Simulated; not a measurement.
# Structures of TiZn: which is lowest?

Plane-wave DFT with scalar-relativistic PAW potentials, cutoff 420 eV, Γ-centred meshes chosen by cell and gap, Gaussian smearing with energies taken to zero width. Every cell was relaxed (cell and atoms) in a run of its own, within the symmetry of its start. Functional: PBE.

Relaxed structures (starts from databases or built by putting these elements on another compound's sites):
A. Cmcm, 4 atoms in the computed cell, a = 4.412 Å, b = 9.722 Å, c = 3.095 Å; sites (symmetry × multiplicity) Ti m2m × 4, Zn m2m × 4; start: built
B. Pm-3m, 2 atoms in the computed cell, a = 3.145 Å; sites (symmetry × multiplicity) Ti m-3m × 1, Zn m-3m × 1; start: database
C. R-3m, 2 atoms in the computed cell, a = 2.805 Å, c = 14.125 Å; sites (symmetry × multiplicity) Ti -3m × 3, Zn -3m × 3; start: built

Problem. Rank them by energy. Could pressure change the order?

Solution.
| structure | group | E − E(lowest) (meV/atom) | V (Å³/atom) | gap on mesh (eV) |
| --- | --- | --- | --- | --- |
| B | Pm-3m | 0.0 | 15.56 | 0.00 |
| C | R-3m | 151 | 16.04 | 0.00 |
| A | Cmcm | 199 | 16.59 | 0.00 |

B is lowest, 151 meV/atom under C. The lowest is also the densest of these, so pressure wouldn't bring one of the others in at first order. Other structures may lie lower than all of these, and vibrations aren't counted.

Run times: 3 timed runs behind this (PBE cell relaxation; inputs of 2 to 4 atoms) took 27 s to 3.6 min of wall time each, on one thread of various Arm Neoverse and Intel Xeon processors. Launch command of the longest: `dft run input.yaml --threads 1 --pin off --max-ram 2560MiB --backend cpu --events-out ev --progress --plain --runs-dir out`. The hosts were shared, so the times are rough. The program was a development build.
